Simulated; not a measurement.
## Sr₂CaWO₆: do energies and stresses tell the same story?

Computed with DFT PBE+U, scalar-relativistic, plane waves, PAW.

Plane waves to 420 eV, a k mesh through Γ of 6×4×4 on the computed 20-atom cell and Gaussian smearing (0.02 eV); U_eff W 6.20 eV on the d shells (Löwdin-orthogonalised atomic orbitals); no spin polarisation.

Relaxed cell: P2_1/c, a = 5.800 Å, b = 5.935 Å, c = 10.082 Å, α = 90.00°, β = 124.97°, γ = 90.00°, 20 atoms in the primitive cell.

Energies at zero smearing and pressures from the stress tensor, at volumes with shape and atoms relaxed:
```tsv
V (Å³/atom)	E − E(first) (meV/atom)	P (GPa)
12.512	0.00	19.70
12.938	-43.91	13.47
13.365	-72.50	8.20
13.791	-88.21	3.76
14.218	-93.06	0.00
14.644	-88.74	-3.17
15.071	-76.79	-5.77
15.640	-51.07	-8.60
```

Q: Check P = −dE/dV between neighbouring volumes, and get the bulk modulus from the pressures alone.

A: With 1 eV/Å³ = 160.2 GPa:
```csv
middle V (Å³/atom),−ΔE/ΔV (GPa),mean P (GPa)
12.725,16.494,16.589
13.151,10.737,10.839
13.578,5.904,5.980
14.005,1.820,1.879
14.431,-1.621,-1.584
14.858,-4.490,-4.470
15.355,-7.245,-7.187
```

The two differ by 0.10 GPa at most. The mean of two end pressures misses the average over a step by about ΔV² P″/12, up to 0.08 GPa here; with that taken off 0.03 GPa remains, from the finite cutoff, the mesh or the relaxation's tolerance. Around V = 14.218 Å³/atom, the two neighbours give B = −V ΔP/ΔV = 14.218 × 6.93 / 0.853 = 115.4 GPa, against B0 = 113.8 GPa from the Birch–Murnaghan fit of the energies.

Spin–orbit coupling is left out, which can shift energies with elements as heavy as these.

Cost: 9 runs of about 41 core-minutes in all, on Intel Xeon 6975P-C (Granite Rapids) (shared hosts).